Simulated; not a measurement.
# ThSi2 (I4_1/amd): reference runs

Reference runs on ThSi2: the cell as given and a disturbed copy.

Program: an electronic-structure code. These are calculated values, not measurements. Logs are shortened: lines on timing, memory, paths and dates and some standing lists are left out, and cuts for length are marked.

## (1) The structure

The structure is tetragonal, space group I4_1/amd (No. 141). Conventional cell: a = 4.126 Å, b = 4.126 Å, c = 14.346 Å, α = 90.00°, β = 90.00°, γ = 90.00°. Th (site symmetry -4m2) has 12 Si at 3.15 to 3.16 Å as nearest neighbours. Si (site symmetry 2mm) is surrounded by 3 Si at 2.38 to 2.40 Å.

## (2) Single point, PBE

input.yaml reads:

```yaml
crystal:
  lattice:
    - [-2.063, 2.063, 7.173]
    - [2.063, -2.063, 7.173]
    - [2.063, 2.063, -7.173]
  atoms:
    - { symbol: Th, position: [0.75, 0.25, 0.5] }
    - { symbol: Th, position: [0.0, 0.0, 0.0] }
    - { symbol: Si, position: [0.5835, 0.5835, 0.0] }
    - { symbol: Si, position: [0.3335, 0.8335, 0.5] }
    - { symbol: Si, position: [0.1665, 0.6665, 0.5] }
    - { symbol: Si, position: [0.4165, 0.4165, 0.0] }
hamiltonian:
  xc: pbe
  pseudopotentials: { kind: paw }
kpoints:
  mp_grid: { grid: [9, 9, 9] }
scf:
  occupations: { method: fermi_dirac, width: 0.05 }
output:
  forces: true
  stress: true
  eigenvalues: true
  write_density: true
  write_potential: true
  elf: true
  volumetric_format: npy
```

Potentials or basis: built-in PAW.

On the command line:

```
dft run input.yaml --threads 2 --pin off --max-ram 5120MiB --backend cpu --events-out ev --progress --plain --runs-dir out
```

The log of the run:

```text
Warning: RAYON_NUM_THREADS=2 ignored (pool sized by the plan → 2); use --threads N
basis.fft_grid_basis auto: the FFT boxes are laid along the combinations [[1, -1, 0], [0, 1, 0], [1, 0, 1]] of the cell's own vectors, 5.835, 7.744 and 4.126 Å long. The dense box has 40×54×30 points. Along the cell's own vectors, as sized, it would have 54×54×54, 2.43 times as many. Of the 16 symmetry operations that the crystal satisfies within crystal.symmetry.tolerance (time reversal apart; of a slab, those that keep its plane) the dense box along the cell's own vectors carries 16, and the one as laid loses 14 of those. basis.fft_grid_basis: typed keeps the cell's own vectors: state it where this run's energies or levels are differenced outside the engine with another run's, or held beside a run that keeps those vectors. Those combinations have planes normal to reciprocal vector 3, as the cell's own vectors have. Each planar average written beside output.write_density, output.write_potential has a row for each plane of the box: 30. The volumetric files lie along those combinations, not along the cell's own vectors: a cube or XSF file states them, and fields.json those of NumPy files.
Engine: dft, aarch64-unknown-linux-gnu
Pseudopotentials: kind: paw
Pseudopotential: Th, paw, valence charge 12, recommended cutoff 420 eV (normal), Th.paw
Pseudopotential: Si, paw, valence charge 4, recommended cutoff 420 eV (normal), Si.paw
Functional definition: PBE
  parameter kappa = 0.804
  parameter beta = 0.06672455060314922
  exchange = pbe_x(kappa = kappa, mu = beta*pi^2/3)
  correlation = pbe_c(beta = beta)
Crystal: 6 atoms, lattice volume = 122.112 Å³
Basis set: ecut = 420 eV, 2363 PW (Γ), FFT grids on a1−a2, a2, a1+a3, exchange–correlation on 80×108×60 points (8 copies of the dense FFT grid, shifted against one another)
Bands: 26, of which v1, the nominal top of the filled ones, is band 20 counted from 1 (19 counted from 0)
Symmetry: 16 space group operations
Space group: I41/amd (ITA 141), of the structure as read, at distance tolerance 5.0e-5 Å
k-points: 75 of 729
Non-local potential: Th, projectors of the file, l = 0: 3, l = 1: 2, l = 2: 2, l = 3: 3
Non-local potential: Si, projectors of the file, l = 0: 2, l = 1: 2, l = 2: 2
PAW form: soft (Blöchl's): semilocal exchange-correlation on the pseudo side does not see the compensation charge
PAW one-centre angular grid: Th, 590 points (default); XC on 64 Gauss nodes
PAW one-centre angular grid: Si, 110 points (default); XC on 64 Gauss nodes
Initial density: superposition of atomic densities (neutral atoms: chi_scale 0, normalization atom), corrected by the library's trained network
Initial wavefunctions: pseudopotential atomic-orbital guess
Functional: x = pbe(κ = 0.804, μ = 0.2195149727645171), c = pbe(β = 0.06672455060314922)
SCF iter   1: F=—  HF=-29014.253300 eV  |F-HF|=—  |Δ(HF+E_count)|=         —  Δρ=2.20e-3  dr2=5.55e-3  ethr=1.77e-3  ⟨swp⟩=6.7  Hψ=10482  notcnv=0
preconditioner: auto → Kerker (q_TF=auto, 2.265 Å⁻¹)  [metal: Δε(μ)=0.017 eV  Ē_g=10.022 eV  σ=0.050 eV  W_gap=0.08  n_scr=24 (ndim 8)  ℏωp=20.2 eV  f_vac=0.000  D(μ)=4.17/eV (n_scr^D=32)]
SCF iter   2: F=—  HF=-29014.252238 eV  |F-HF|=—  |Δ(HF+E_count)|=   1.06e-3  Δρ=1.35e-3  dr2=2.46e-3  ethr=1.39e-5  ⟨swp⟩=2.2  Hψ=3939  notcnv=0
SCF iter   3: F=—  HF=-29014.251996 eV  |F-HF|=—  |Δ(HF+E_count)|=   2.42e-4  Δρ=1.99e-4  dr2=8.36e-5  ethr=6.14e-6  ⟨swp⟩=2.8  Hψ=3272  notcnv=0
SCF iter   4: F=—  HF=-29014.251998 eV  |F-HF|=—  |Δ(HF+E_count)|=   1.98e-6  Δρ=9.33e-5  dr2=9.52e-6  ethr=2.09e-7  ⟨swp⟩=2.8  Hψ=3314  notcnv=0
SCF iter   5: F=—  HF=-29014.251999 eV  |F-HF|=—  |Δ(HF+E_count)|=   1.55e-6  Δρ=1.52e-5  dr2=3.36e-7  ethr=2.38e-8  ⟨swp⟩=2.5  Hψ=3160  notcnv=0
SCF iter   6: F=-29014.251999 eV  HF=-29014.251999 eV  |F-HF|=1.64e-8  |Δ(HF+E_count)|=   5.96e-8  Δρ=3.32e-6  dr2=2.72e-8  ethr=2.50e-10  ⟨swp⟩=12.2  Hψ=14983  notcnv=0
SCF 1 converged in 6 iterations: F = -29014.251999 eV  dr2 = 2.72e-8
SCF converged after 6 iterations
Free energy (F): -29014.251999 eV
Harris-Foulkes:  -29014.251999 eV  (|F-HF|=1.64e-8)
Internal energy: -29014.217637 eV  (E = F + TS)
E sigma→0 (E₀):  -29014.234818 eV
Entropy (-TS):   -0.034362 eV (-5.727 meV/atom)
Fermi energy:    13.287939 eV
--- Per-component energies (eV) ---
  E_band       = 55.749333
  E_kinetic    = 620.122002
  E_local      = -714.310475  (includes V_loc(G=0)·N_el)
  E_nonlocal   = 421.915225
  E_hartree    = 189.855445
  E_xc         = -1002.512932
  E_vxc        = -547.753598  (∫ρ·V_xc dr)
  E_paw        = -26149.364900  (= ΣΔE_a)
  E_vpaw       = -103.936831  (= ΣTr[D̂ρ^β])
  E_aug_tail   = 0.000024  (compensation charges beyond the density's cutoff)
  E_ewald      = -2379.922026
  E_smearing   = -0.034362  (= −TS)
  E_closure    = 0.000000  (closes the sum)
  Σ components = -29014.251999   (vs F -29014.251999, Δ=0.00e0)
--- Forces (eV/Å), atoms counted from 1 ---
  atom   1  Th     0.00000000     0.00000000     0.00000000
  atom   2  Th     0.00000000    -0.00000000     0.00000000
  atom   3  Si    -0.00000000    -0.00000000    -0.01604808
  atom   4  Si     0.00000000    -0.00000000    -0.01604808
  atom   5  Si     0.00000000    -0.00000000     0.01604808
  atom   6  Si     0.00000000     0.00000000     0.01604808
  max |Σ_I F_I| component: 5.20e-18 eV/Å
--- Stress (GPa, compression-positive) ---
        1.043286       0.000000       0.000000
        0.000000       1.043286      -0.000000
        0.000000      -0.000000       1.387330
  P = ⅓ Tr σ = 1.1580 GPa (11.580 kbar)
--- Band table (eV; the first three rows and the last of 75) ---
  k-point 0: bands = ["-26.1439", "-26.1174", "-4.7179", "-4.0509", "-4.0509", "-4.0353", "-4.0353", "-3.9631", "1.4847", "4.3637", "4.6753", "9.6793", "9.6793", "9.8249", "10.2524", "10.7793", "10.7793", "11.8274", "11.9592", "12.3308", "13.2058", "13.8963", "13.8963", "14.0266", "14.0266", "14.6862"]
  k-point 1: bands = ["-26.1398", "-26.1149", "-4.6693", "-4.1385", "-4.1249", "-4.1149", "-4.0877", "-3.9464", "1.8218", "4.3257", "4.9181", "8.7763", "8.9353", "9.7927", "10.1410", "10.9855", "11.3234", "12.0353", "12.2269", "12.3201", "12.9490", "13.4390", "13.7476", "14.2428", "14.2698", "14.7670"]
  k-point 2: bands = ["-26.1290", "-26.1090", "-4.5484", "-4.3328", "-4.2709", "-4.2497", "-4.2103", "-3.9489", "2.5723", "4.3298", "5.0555", "8.0575", "8.1584", "8.9331", "9.8181", "11.2558", "11.3429", "11.9748", "12.4447", "12.5331", "12.8300", "13.1807", "14.6730", "14.7457", "15.0143", "15.1591"]
  k-point 74: bands = ["-26.1294", "-26.1287", "-4.3942", "-4.3608", "-4.1621", "-4.1031", "-4.0332", "-3.9659", "2.5503", "2.5697", "7.0177", "7.2761", "9.1301", "9.6376", "10.3857", "10.6943", "10.7223", "11.4676", "12.6546", "12.7842", "13.6865", "13.9740", "14.5483", "14.7705", "14.7748", "14.9922"]
```

Run time: 13 s. Hardware: 2 threads of Arm Neoverse V1, shared host; peak memory 0.52 GiB.

Results:

- Free energy: -29014.2520 eV
- Pressure: 1.2 GPa
- Largest force: 0.016 eV/Å
- Band gap on the k mesh: none (metal or under the smearing width)

Forces in eV/Å, atoms in the order of the input:
```
Th   0.000  0.000  0.000
Th   0.000  0.000  0.000
Si   0.000  0.000 -0.016
Si   0.000  0.000 -0.016
Si   0.000  0.000  0.016
Si   0.000  0.000  0.016
```

Stress tensor (GPa, compression positive):
```
1.04 0.00 0.00
0.00 1.04 0.00
0.00 0.00 1.39
```

Caveat: spin-orbit coupling is left out, which moves the levels of the heavy elements.

## (3) Single point, PBE (atoms moved at random, drawn with an rms of 0.05 Å)

input.yaml reads:

```yaml
crystal:
  lattice:
    - [-2.063, 2.063, 7.173]
    - [2.063, -2.063, 7.173]
    - [2.063, 2.063, -7.173]
  atoms:
    - { symbol: Th, position: [0.738268, 0.244347, 0.484961] }
    - { symbol: Th, position: [0.001061, -0.000295, -0.001334] }
    - { symbol: Si, position: [0.570901, 0.574723, -0.021069] }
    - { symbol: Si, position: [0.325435, 0.834803, 0.489799] }
    - { symbol: Si, position: [0.15423, 0.663176, 0.489283] }
    - { symbol: Si, position: [0.419432, 0.399635, -0.010446] }
hamiltonian:
  xc: pbe
  pseudopotentials: { kind: paw }
kpoints:
  mp_grid: { grid: [9, 9, 9] }
scf:
  occupations: { method: fermi_dirac, width: 0.05 }
output:
  forces: true
  stress: true
  eigenvalues: true
  write_density: true
  write_potential: true
  elf: true
  volumetric_format: npy
```

Potentials or basis: built-in PAW.

On the command line:

```
dft run input.yaml --threads 2 --pin off --max-ram 5120MiB --backend cpu --events-out ev --progress --plain --runs-dir out
```

The log of the run:

```text
Warning: RAYON_NUM_THREADS=2 ignored (pool sized by the plan → 2); use --threads N
basis.fft_grid_basis auto: the FFT boxes are laid along the combinations [[1, -1, 0], [0, 1, 0], [1, 0, 1]] of the cell's own vectors, 5.835, 7.744 and 4.126 Å long. The dense box has 40×54×30 points. Along the cell's own vectors, as sized, it would have 54×54×54, 2.43 times as many. basis.fft_grid_basis: typed keeps the cell's own vectors: state it where this run's energies or levels are differenced outside the engine with another run's, or held beside a run that keeps those vectors. Those combinations have planes normal to reciprocal vector 3, as the cell's own vectors have. Each planar average written beside output.write_density, output.write_potential has a row for each plane of the box: 30. The volumetric files lie along those combinations, not along the cell's own vectors: a cube or XSF file states them, and fields.json those of NumPy files.
Engine: dft, aarch64-unknown-linux-gnu
Pseudopotentials: kind: paw
Pseudopotential: Th, paw, valence charge 12, recommended cutoff 420 eV (normal), Th.paw
Pseudopotential: Si, paw, valence charge 4, recommended cutoff 420 eV (normal), Si.paw
Functional definition: PBE
  parameter kappa = 0.804
  parameter beta = 0.06672455060314922
  exchange = pbe_x(kappa = kappa, mu = beta*pi^2/3)
  correlation = pbe_c(beta = beta)
Crystal: 6 atoms, lattice volume = 122.112 Å³
Basis set: ecut = 420 eV, 2363 PW (Γ), FFT grids on a1−a2, a2, a1+a3, exchange–correlation on 80×108×60 points (8 copies of the dense FFT grid, shifted against one another)
Bands: 26, of which v1, the nominal top of the filled ones, is band 20 counted from 1 (19 counted from 0)
Symmetry: 1 space group operations
Space group: P1 (ITA 1), of the structure as read, at distance tolerance 5.0e-5 Å
k-points: 365 of 729 (time reversal used)
Non-local potential: Th, projectors of the file, l = 0: 3, l = 1: 2, l = 2: 2, l = 3: 3
Non-local potential: Si, projectors of the file, l = 0: 2, l = 1: 2, l = 2: 2
PAW form: soft (Blöchl's): semilocal exchange-correlation on the pseudo side does not see the compensation charge
PAW one-centre angular grid: Th, 590 points (default); XC on 64 Gauss nodes
PAW one-centre angular grid: Si, 110 points (default); XC on 64 Gauss nodes
Initial density: superposition of atomic densities (neutral atoms: chi_scale 0, normalization atom), corrected by the library's trained network
Initial wavefunctions: pseudopotential atomic-orbital guess
Functional: x = pbe(κ = 0.804, μ = 0.2195149727645171), c = pbe(β = 0.06672455060314922)
SCF iter   1: F=—  HF=-29014.206851 eV  |F-HF|=—  |Δ(HF+E_count)|=         —  Δρ=2.22e-3  dr2=5.12e-3  ethr=1.77e-3  ⟨swp⟩=6.7  Hψ=51000  notcnv=0
preconditioner: auto → Kerker (q_TF=auto, 2.265 Å⁻¹)  [metal: Δε(μ)=0.001 eV  Ē_g=10.027 eV  σ=0.050 eV  W_gap=0.00  n_scr=24 (ndim 8)  ℏωp=20.2 eV  f_vac=0.000  D(μ)=4.08/eV (n_scr^D=32)]
SCF iter   2: F=—  HF=-29014.205964 eV  |F-HF|=—  |Δ(HF+E_count)|=   8.87e-4  Δρ=1.34e-3  dr2=2.17e-3  ethr=1.28e-5  ⟨swp⟩=2.2  Hψ=19461  notcnv=0
SCF iter   3: F=—  HF=-29014.205881 eV  |F-HF|=—  |Δ(HF+E_count)|=   8.29e-5  Δρ=1.99e-4  dr2=8.24e-5  ethr=5.43e-6  ⟨swp⟩=3.0  Hψ=16596  notcnv=0
SCF iter   4: F=—  HF=-29014.205861 eV  |F-HF|=—  |Δ(HF+E_count)|=   2.02e-5  Δρ=8.60e-5  dr2=8.05e-6  ethr=2.06e-7  ⟨swp⟩=2.8  Hψ=15377  notcnv=0
SCF iter   5: F=—  HF=-29014.205862 eV  |F-HF|=—  |Δ(HF+E_count)|=   1.49e-6  Δρ=1.43e-5  dr2=2.73e-7  ethr=2.01e-8  ⟨swp⟩=2.7  Hψ=16279  notcnv=0
SCF iter   6: F=-29014.205862 eV  HF=-29014.205862 eV  |F-HF|=1.62e-8  |Δ(HF+E_count)|=   6.84e-8  Δρ=3.17e-6  dr2=2.53e-8  ethr=2.50e-10  ⟨swp⟩=12.3  Hψ=72575  notcnv=0
SCF 1 converged in 6 iterations: F = -29014.205862 eV  dr2 = 2.53e-8
SCF converged after 6 iterations
Free energy (F): -29014.205862 eV
Harris-Foulkes:  -29014.205862 eV  (|F-HF|=1.62e-8)
Internal energy: -29014.172357 eV  (E = F + TS)
E sigma→0 (E₀):  -29014.189110 eV
Entropy (-TS):   -0.033505 eV (-5.584 meV/atom)
Fermi energy:    13.291129 eV
--- Per-component energies (eV) ---
  E_band       = 55.652968
  E_kinetic    = 620.271306
  E_local      = -715.284635  (includes V_loc(G=0)·N_el)
  E_nonlocal   = 422.022736
  E_hartree    = 190.208080
  E_xc         = -1002.572415
  E_vxc        = -547.826392  (∫ρ·V_xc dr)
  E_paw        = -26149.382063  (= ΣΔE_a)
  E_vpaw       = -103.948259  (= ΣTr[D̂ρ^β])
  E_aug_tail   = 0.000024  (compensation charges beyond the density's cutoff)
  E_ewald      = -2379.435390
  E_smearing   = -0.033505  (= −TS)
  E_closure    = 0.000000  (closes the sum)
  Σ components = -29014.205862   (vs F -29014.205862, Δ=0.00e0)
--- Forces (eV/Å), atoms counted from 1 ---
  atom   1  Th     0.04763853     0.12055522     0.08601184
  atom   2  Th    -0.21395643    -0.13612641    -0.17408999
  atom   3  Si     0.12008885     0.20198949    -0.18235382
  atom   4  Si    -0.50241889     0.01639615    -0.42964948
  atom   5  Si    -0.04802613    -0.06121021     0.39131587
  atom   6  Si     0.59667655    -0.14160407     0.30876598
  max |Σ_I F_I| component: 2.48e-6 eV/Å
--- Stress (GPa, compression-positive) ---
        1.687469       0.013124       0.601209
        0.013124       1.232774      -0.254469
        0.601209      -0.254469       1.266377
  P = ⅓ Tr σ = 1.3955 GPa (13.955 kbar)
--- Band table (eV; the first three rows and the last of 365) ---
  k-point 0: bands = ["-26.1541", "-26.1121", "-4.7309", "-4.0616", "-4.0534", "-4.0363", "-4.0290", "-3.9679", "1.4828", "4.2845", "4.8140", "9.5812", "9.6089", "9.9479", "10.2315", "10.7358", "10.7425", "11.8235", "11.8817", "12.2796", "13.1690", "13.9358", "13.9531", "14.0827", "14.0901", "14.7036"]
  k-point 1: bands = ["-26.1503", "-26.1093", "-4.6817", "-4.1444", "-4.1299", "-4.1119", "-4.0869", "-3.9507", "1.8182", "4.2462", "5.0559", "8.7075", "8.8783", "9.8722", "10.1397", "10.9519", "11.2852", "12.0110", "12.1841", "12.3359", "12.9863", "13.4024", "13.7672", "14.2292", "14.3232", "14.7594"]
  k-point 2: bands = ["-26.1406", "-26.1024", "-4.5594", "-4.3350", "-4.2757", "-4.2481", "-4.2109", "-3.9530", "2.5692", "4.2480", "5.1687", "8.0252", "8.0961", "8.9538", "9.8691", "11.2419", "11.3749", "11.9189", "12.4260", "12.5966", "12.7994", "13.1999", "14.6087", "14.7928", "15.0055", "15.1379"]
  k-point 364: bands = ["-26.1344", "-26.0992", "-4.5302", "-4.4936", "-4.3369", "-4.2639", "-4.1757", "-4.0065", "3.0078", "4.1227", "5.0737", "7.3088", "8.4914", "8.9301", "9.5449", "10.9832", "11.1106", "11.3798", "12.4773", "13.1133", "13.4605", "13.9097", "14.6487", "14.8667", "15.0028", "15.2530"]
```

v_z.tsv:

```text
# z_ang	v_es[eV]	v_tot[eV]
# format = dft-planar-average/11
# xc	pbe
# density_cutoff_ev	1680
# datasets	Th=:simpson_from_first_knot:soft	Si=:simpson_from_first_knot:soft
# lattice	-2.063000000	2.063000000	7.173000000
# lattice	2.063000000	-2.063000000	7.173000000
# lattice	2.063000000	2.063000000	-7.173000000
# sites	6
# site	90	-0.018484480	2.019433566	3.569672142
# site	90	-0.005549470	0.000045386	0.015063300
# site	14	-0.035580561	-0.051350133	8.368688889
# site	14	2.061281521	-0.040370847	4.809058947
# site	14	2.059346427	-0.040564769	2.353626279
# site	14	-0.062391309	0.019291113	5.950096749
0.000000	2.213603e0	-9.269435e0
0.258121	2.383698e0	-9.064557e0
0.516242	2.762264e0	-8.611848e0
0.774363	3.304671e0	-7.968888e0
1.032485	3.940891e0	-7.216345e0
1.290606	4.578464e0	-6.476609e0
[... 22 lines left out ...]
7.227392	2.558670e0	-8.828852e0
7.485513	2.272672e0	-9.188541e0
```

Run time: 1.7 min. Hardware: 2 threads of Arm Neoverse V1, shared host; peak memory 1.1 GiB.

What came out:

```
Free energy            : -29014.2059 eV
Pressure               : 1.4 GPa
Largest force          : 0.687 eV/Å
Band gap on the k mesh : none (metal or under the smearing width)
```

Forces in eV/Å, atoms in the order of the input:
```
Th   0.048  0.121  0.086
Th  -0.214 -0.136 -0.174
Si   0.120  0.202 -0.182
Si  -0.502  0.016 -0.430
Si  -0.048 -0.061  0.391
Si   0.597 -0.142  0.309
```

Levels at points of the mesh, in eV from the Fermi level:
```csv
k point,band 18,band 19,band 20,band 21,band 22,band 23
"(0.00, 0.00, 0.00)",-1.47,-1.41,-1.01,-0.12,0.64,0.66
```

Caveat: spin-orbit coupling is left out, which moves the levels of the heavy elements.
